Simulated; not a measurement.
## Varying the input for PbS

The reference input for the program (plane-wave DFT with PAW):

```yaml
crystal:
  lattice:
    - [4.0896976867, 0.0, 0.0]
    - [-2.0448488433, 3.5417820905, 0.0]
    - [0.0, 0.0, 3.788167]
  atoms:
    - { symbol: Pb, position: [0.0, 0.0, 0.0] }
    - { symbol: S, position: [0.66666667, 0.33333333, 0.5] }
basis:
  ecutwfc: 420
kpoints:
  mp_grid: { grid: [6, 6, 4] }
hamiltonian:
  xc: pbe
scf:
  occupations: { method: gaussian, width: 0.1 }
output:
  forces: true
  stress: true
  eigenvalues: true
```

Command:

```bash
dft run input.yaml --threads 1 --pin off --max-ram 1331MiB --backend cpu --events-out ev --progress --plain --runs-dir out
```

The run converges in 6 SCF iterations on 21 irreducible k-points: pressure -0.39 GPa, no gap.

The inputs are trials, many of them unsound on purpose. Their numbers show the effect of the settings and aren't properties of the material. Each trial's input is given as a difference from the reference's; energies are extrapolated to zero smearing where there is one, and pressure is positive in compression.

Trial 1:

```diff
 basis:
-  ecutwfc: 420
+  ecutwfc: "22 Ha"
```

The run converges in 6 SCF iterations on 21 irreducible k-points: energy 0.49 meV per atom below the reference, pressure -0.39 GPa, no gap.

Trial 2:

```diff
 basis:
+  xc_grid: 3
 scf:
-  occupations: { method: gaussian, width: 0.1 }
+  occupations: { method: tetrahedron }
+  mixing: { beta: 0.56, ndim: 20 }
+  max_iter: 77
```

The run converges in 6 SCF iterations on 21 irreducible k-points: energy 4.21 meV per atom above the reference, pressure 0.00 GPa, no gap. It warns that the printed bands weren't solved further after the SCF; that forces and stress under tetrahedra may miss the energy's slope.

Trial 3:

```diff
 basis:
-  ecutwfc: 420
+  ecutwfc: 290
 hamiltonian:
+  hubbard: { sites: [{ species: S, l: p, u_eff: 1.2 }] }
 scf:
-  occupations: { method: gaussian, width: 0.1 }
+  occupations: { method: methfessel_paxton }
+  n_extra_bands: 12
+accuracy: medium
```

The run converges in 8 SCF iterations on 21 irreducible k-points: pressure -0.22 GPa, no gap. It warns that the cutoff lies under the recommended one, 420 eV for these potentials; that the count of filled bands differs between k-points. Under a U the state reached may not be the lowest.

Trial 4 (left-handed cell):

```diff
 crystal:
   lattice:
-    - [4.0896976867, 0.0, 0.0]
-    - [-2.0448488433, 3.5417820905, 0.0]
-    - [0.0, 0.0, 3.788167]
+    - [-2.0448488433, 3.5417820905, 0.0]
+    - [4.0896976867, 0.0, 0.0]
+    - [0.0, 0.0, 3.788167]
   atoms:
-    - { symbol: S, position: [0.66666667, 0.33333333, 0.5] }
+    - { symbol: S, position: [0.3333333333, 0.6666666667, 0.5] }
 kpoints:
-  mp_grid: { grid: [6, 6, 4] }
+  mp_grid: { grid: [5, 6, 1], shift: [0.26, 0.03, 0.87] }
 scf:
+  max_iter: 57
```

The run converges in 6 SCF iterations on 30 irreducible k-points: energy 585 meV per atom above the reference, pressure 4.06 GPa, gap on the sampled k-points 1.62 eV (the reference is a metal, so it comes from the sampling or the changed settings). It warns that the mesh lowers the symmetry.

Trial 5:

```diff
-basis:
-  ecutwfc: 420
+basis: {}
 kpoints:
-  mp_grid: { grid: [6, 6, 4] }
+  mp_grid: { grid: [5, 2, 1] }
 hamiltonian:
-  xc: pbe
+  xc: wpbeh
 scf:
+  mixing: { beta: 0.11, ndim: 20, preconditioner: ldos }
+  initial_density: { chi_scale: 0, normalization: atom }
+  max_iter: 57
```

The run converges in 18 SCF iterations on 6 irreducible k-points: pressure 3.12 GPa, largest force 0.172 eV/Å, gap on the sampled k-points 2.97 eV (the reference is a metal, so it comes from the sampling or the changed settings). It warns that the threshold of exact exchange is loose for the stress; that the SCF threshold is loose for the stress; that the mesh lowers the symmetry.

Trial 6:

```diff
 basis:
-  ecutwfc: 420
+  ecutwfc: "20 Ry"
 kpoints:
+  band_path: { path: [[0, 0, 0], [0.5, 0, 0], [0.5, 0.5, 0.5]], npoints: 4 }
 scf:
+  max_iter: 80
+  convergence: { dr2_threshold: "1e-7 eV" }
```

The run converges in 6 SCF iterations on 21 irreducible k-points: energy 115 meV per atom above the reference, pressure -0.43 GPa, no gap. It warns that the cutoff lies under the recommended one, 420 eV for these potentials; that the SCF threshold is loose for the stress.

Trial 7 (atoms moved):

```diff
 crystal:
   atoms:
-    - { symbol: Pb, position: [0.0, 0.0, 0.0] }
-    - { symbol: S, position: [0.66666667, 0.33333333, 0.5] }
+    - { symbol: Pb, position: [0.0117964142, 0.0573172016, -0.0043564858] }
+    - { symbol: S, position: [0.7019086168, 0.3395520958, 0.5001807388] }
+  symmetry: { time_reversal: false }
 kpoints:
-  mp_grid: { grid: [6, 6, 4] }
+  mp_grid: { grid: [3, 3, 2] }
```

The program refuses the input:

```text
Error: inconsistent input (crystal.symmetry.time_reversal, crystal.symmetry.detect): time_reversal: false is refused where crystal.symmetry.detect is not typed false — with detection left on, false cannot take time reversal from the run: detection, or the section that takes its place, decides whether it is kept …
```

Next try, with these keys changed back:

```diff
 crystal:
   atoms:
-    - { symbol: Pb, position: [0.0117964142, 0.0573172016, -0.0043564858] }
-    - { symbol: S, position: [0.7019086168, 0.3395520958, 0.5001807388] }
+    - { symbol: Pb, position: [0.0, 0.0, 0.0] }
+    - { symbol: S, position: [0.6666666667, 0.3333333333, 0.5] }
```

The message stays the same; the change is kept.

Next try, with these keys changed back:

```diff
 crystal:
-  symmetry: { time_reversal: false }
```

The run converges in 6 SCF iterations on 6 irreducible k-points: energy 55.3 meV per atom above the reference, pressure -2.74 GPa, no gap.

Trial 8:

```diff
 basis:
-  ecutwfc: 420
+  ecutwfc: 200
 hamiltonian:
-  xc: pbe
+  xc: pw92
 scf:
-  occupations: { method: gaussian, width: 0.1 }
+  occupations: { method: fermi_dirac, width: 0.17 }
```

The run converges in 6 SCF iterations on 21 irreducible k-points: pressure -3.58 GPa (unreliable at so low a cutoff), no gap. It warns that the cutoff lies under the recommended one, 420 eV for these potentials.

Trial 9:

```diff
 basis:
-  ecutwfc: 420
+  ecutwfc: -300
 kpoints:
-  mp_grid: { grid: [6, 6, 4] }
+  mp_grid: { kspacing: 0.32 }
 scf:
+  mixing: { ndim: 2, preconditioner: local_kerker }
+  max_iter: 62
 output:
+  populations: true
+magnetization:
+  spin_polarized: true
```

The program refuses the input:

```text
Error: invalid value for `basis.ecutwfc`: must be finite and > 0; got -300 eV
```

Next try, with these keys changed back:

```diff
 basis:
-  ecutwfc: -300
+  ecutwfc: 420
```

The run converges in 10 SCF iterations on 28 irreducible k-points: energy 4.48 meV per atom above the reference, pressure -0.18 GPa, no gap, cell moment 0.00 μB. It warns that no starting moments were given.

Trial 10 (strained):

```diff
 crystal:
   lattice:
-    - [4.0896976867, 0.0, 0.0]
-    - [-2.0448488433, 3.5417820905, 0.0]
-    - [0.0, 0.0, 3.788167]
+    - [4.091631784, 0.0246026985, 0.0515925505]
+    - [-2.02450933, 3.738310337, -0.0922136361]
+    - [0.0477886661, -0.0710377003, 3.707722647]
```

The run converges in 6 SCF iterations on 76 irreducible k-points: energy 25.4 meV per atom above the reference, pressure -1.28 GPa, largest force 0.055 eV/Å, no gap.

Run times: 11 of the runs behind this (inputs of 2 atoms) took 1.4 to 21 s of wall time each (median 3.5 s), on one thread (processor not recorded). Of these: PBE+U single point, 3.5 s; PBE single point (8 runs), 1.7 to 10 s each; wPBEh single point, 21 s. This isn't a like-for-like benchmark. The program was a development build.
